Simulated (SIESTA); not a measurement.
Input of a SIESTA 5.4.2 run:

The input SiO2.fdf:

```
SystemName                      SiO2
SystemLabel                     SiO2
NumberOfSpecies                 2
NumberOfAtoms                   6
%block ChemicalSpeciesLabel
  1  14 Si
  2   8 O
%endblock ChemicalSpeciesLabel
%include structure.fdf

%block kgrid.MonkhorstPack
    6   0   0  0.0
    0   6   0  0.0
    0   0  10  0.0
%endblock kgrid.MonkhorstPack
XC.Functional                   GGA
XC.Authors                      PBE
PAO.BasisSize                   DZP
PAO.EnergyShift                 0.003 Ry
Mesh.Cutoff                     800 Ry
OccupationFunction              FD
ElectronicTemperature           0.05 eV
MaxSCFIterations                120
SCF.MustConverge                false
SCF.Mixer.Method                Pulay
SCF.Mixer.Weight                0.25
SCF.Mixer.History               8
SCF.DM.Tolerance                5.0e-05
SCF.H.Tolerance                 1.0e-03 eV
WriteForces                     true
Charge.Mulliken                 end
```

File structure.fdf:

```
LatticeConstant                 1.0 Ang
%block LatticeVectors
     4.2331690000     0.0000000000     0.0000000000
     0.0000000000     4.2331690000     0.0000000000
     0.0000000000     0.0000000000     2.6934950000
%endblock LatticeVectors
AtomicCoordinatesFormat         Fractional
%block AtomicCoordinatesAndAtomicSpecies
     0.0000000000     0.0000000000     0.0000000000  1  Si
     0.5000000000     0.5000000000     0.5000000000  1  Si
     0.8068390000     0.1931610000     0.5000000000  2  O
     0.3068390000     0.3068390000     0.0000000000  2  O
     0.1931610000     0.8068390000     0.5000000000  2  O
     0.6931610000     0.6931610000     0.0000000000  2  O
%endblock AtomicCoordinatesAndAtomicSpecies
```

Potentials or basis: unnamed-code NC with PseudoDojo 0.4 standard (PBE files), DZP (energy shift 0.003 Ry).

Run with:

```console
$ siesta SiO2.fdf > SiO2.out 2>&1
```

**Question.** What does it give for the band gap on the k mesh?

**Answer.** 4.91 eV, direct.

**Question.** Predict the pressure.

**Answer.** 4.0 GPa.

**Question.** Estimate the largest force.

**Answer.** 0.093 eV/Å.

Forces on the atoms (eV/Å):
```
Si   0.000  0.000  0.000
Si   0.000  0.000  0.000
O   -0.066  0.066  0.000
O   -0.066 -0.066  0.000
O    0.066 -0.066  0.000
O    0.066  0.066  0.000
```

Caveat: the basis of atomic orbitals isn't converged, which shifts pressures, moduli and gaps. A k mesh can miss the band edges.

The PBE single point behind this (6 atoms in its input) took 4.9 min (wall time) on one thread of Arm Neoverse N1. The host was shared with other jobs, which can slow a run.
